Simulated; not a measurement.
Wanted: the native input for a run.

```yaml
Task: band structure
Functional: r2SCAN
Potentials_or_basis: built-in PAW
Cutoff: "500 eV (not typed: the program's choice for these potentials)"
k_mesh: 8 × 8 × 8
Occupations: fermi-dirac, width 0.05 eV
Spin: no spin polarisation
Path: "[[\"G\", \"X\", \"Y\", \"S\", \"G\", \"Z\", \"S1\", \"N\", \"P\", \"Y1\", \"Z\"], [\"X\", \"P\"]]"
Points_for_each_segment_of_the_path: 14
```

Crystal: SiO2.

```
Si O
1.0
    -2.47729    2.47729    3.65567
     2.47729   -2.47729    3.65567
     2.47729    2.47729   -3.65567
Si O
2 4
Cartesian
  0.0000 2.4773 1.8278
  0.0000 0.0000 0.0000
  -0.4795 3.7159 0.9139
  -1.2386 1.9978 2.7418
  1.2386 2.9568 2.7418
  0.4795 1.2386 0.9139
```

The cell comes from a database or a generator and needn't be the stable form of this composition.

The input as run:

input.yaml

```yaml
crystal:
  lattice:
    - [-2.4772904627, 2.4772904627, 3.6556712422]
    - [2.4772904627, -2.4772904627, 3.6556712422]
    - [2.4772904627, 2.4772904627, -3.6556712422]
  atoms:
    - { symbol: Si, position: [0.75, 0.25, 0.5] }
    - { symbol: Si, position: [0.0, 0.0, 0.0] }
    - { symbol: O, position: [0.875, 0.02821387, 0.65321387] }
    - { symbol: O, position: [0.77821387, 0.125, 0.15321387] }
    - { symbol: O, position: [0.97178613, 0.625, 0.84678613] }
    - { symbol: O, position: [0.375, 0.22178613, 0.34678613] }
hamiltonian:
  xc: r2scan
  pseudopotentials: { kind: paw }
kpoints:
  mp_grid: { grid: [8, 8, 8] }
  band_path:
    path:
      - [[0.0, 0.0, 0.0], [0.0, 0.0, 0.5], [-0.2296093669, 0.2296093669, 0.5], [-0.3648046834, 0.3648046834, 0.3648046834], [0.0, 0.0, 0.0], [0.5, 0.5, -0.5], [0.3648046834, 0.6351953166, -0.3648046834], [0.0, 0.5, 0.0], [0.25, 0.25, 0.25], [0.5, 0.5, -0.2296093669], [0.5, 0.5, -0.5]]
      - [[0.0, 0.0, 0.5], [0.25, 0.25, 0.25]]
    npoints: 14
scf:
  occupations: { method: fermi_dirac, width: 0.05 }
  n_extra_bands: 15
output:
  forces: true
  stress: true
  eigenvalues: true
  fatbands: false
```

Potentials or basis: built-in PAW.

Command:

```sh
$ dft run input.yaml --threads 2 --pin off --max-ram 5632MiB --backend cpu --events-out ev --progress --plain --runs-dir out
```

It gave:

| Item | Value |
| --- | --- |
| Pressure | 0.0 GPa |
| Largest force | 0.007 eV/Å |
| Band gap on the k mesh | 6.55 eV, direct |
| Band gap along the path | 6.55 eV, direct |

Caveat: the PAW data sets come from PBE, with cores solved anew for the run's functional, which leaves a small shift of forces and pressure.

It took 47 s on 2 threads of Intel(R) Xeon(R) Processor @ 2.70GHz (shared host), peak memory 0.71 GiB.
